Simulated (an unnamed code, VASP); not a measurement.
## One calculation of CuO (Tenorite), two programs

File INCAR:

```
SYSTEM = CuO
PREC = Accurate
ENCUT = 520
EDIFF = 1E-8
ISMEAR = -1
SIGMA = 0.05
LREAL = .False.
LASPH = .True.
NELM = 80
ALGO = Normal
ISIF = 2
LWAVE = .False.
LCHARG = .False.
GGA = PE
LEFG = .True.
NBANDS = 25
```

File KPOINTS:

```
Automatic mesh
0
Gamma
  10 10 5
  0 0 0
```

File POSCAR:

```
CuO
1.0
    2.3446500000     -1.7134000000      0.0000000000
    2.3446500000      1.7134000000      0.0000000000
   -0.8605543552      0.0000000000      5.0594363927
Cu O
2 2
Direct
    0.4968000000      0.0032000000      0.5000000000
    0.0032000000      0.4968000000      0.0000000000
    0.4056000000      0.5714000000      0.7537000000
    0.5714000000      0.4056000000      0.2537000000
```

input.yaml

```yaml
crystal:
  lattice:
    - [2.34465, -1.7134, 0.0]
    - [2.34465, 1.7134, 0.0]
    - [-0.8605543552, 0.0, 5.0594363927]
  atoms:
    - { symbol: Cu, position: [0.4968, 0.0032, 0.5] }
    - { symbol: Cu, position: [0.0032, 0.4968, 0.0] }
    - { symbol: O, position: [0.4056, 0.5714, 0.7537] }
    - { symbol: O, position: [0.5714, 0.4056, 0.2537] }
kpoints:
  mp_grid: { grid: [10, 10, 5] }
scf:
  occupations: { method: fermi_dirac, width: 0.05 }
hamiltonian:
  xc: pbe
  pseudopotentials: { kind: all_electron, datasets: crystal }
output:
  forces: true
  stress: true
  eigenvalues: true
  efg: {}
  elf: true
  volumetric_format: npy
```

Alike in both runs: task electric field gradients; functional PBE; k mesh 10 × 10 × 5; occupations fermi-dirac, width 0.05 eV; no spin polarisation.

```csv
,VASP,unnamed code
version,VASP 6.6.1,unnamed code
potentials or method,"VASP PAW PBE potentials, release 64 (Cu, O)",all-electron PAW datasets made for the crystal
plane-wave cutoff (eV),520,see its input
```

VASP gave:

| Item | Value |
| --- | --- |
| gap on the k mesh at the Fermi level (eV) | none |
| pressure (GPa) | 6.4 |
| largest component of the traceless stress (GPa) | 1.83 |
| rms of the force components (eV/Å) | 0.444 |
| Vzz of the field gradient on the site that differs most (V/Å²) | -28.1 |

**Question.** Which values does the unnamed code return?

**Answer.** gap on the k mesh at the Fermi level (eV): none; pressure (GPa): 5.7; largest component of the traceless stress (GPa): 1.77; rms of the force components (eV/Å): 0.433; Vzz of the field gradient on the site that differs most (V/Å²): -25.5.

Atom by atom the forces differ by 0.022 eV/Å (rms over components). A gap of «none» marks a metal or a gap that the smearing closes. The unnamed code ran all-electron here, so the differences hold the error of VASP's frozen core and of both bases.

Caveats: the run has no spin polarisation; semilocal functionals often make such compounds metallic where correlation or magnetic order opens a gap, which also shifts bond lengths.

Cost of the runs:

|  | VASP | unnamed code |
| --- | --- | --- |
| wall time | not given | 34 s |
| run on | 1 core | 2 threads |
| processor | Intel Xeon Platinum 8488C (Sapphire Rapids) | Arm Neoverse V2 |
| launch command | `mpirun -np 1 vasp_std > vasp.out` | `dft run input.yaml --threads 2 --pin off --max-ram 6144MiB --backend cpu --events-out ev --progress --plain --runs-dir out` |

Each run was timed once on a host shared with other jobs, which can slow it. A run may also have computed things that aren't shown. The unnamed code was a development build. These times show the scale of the cost.
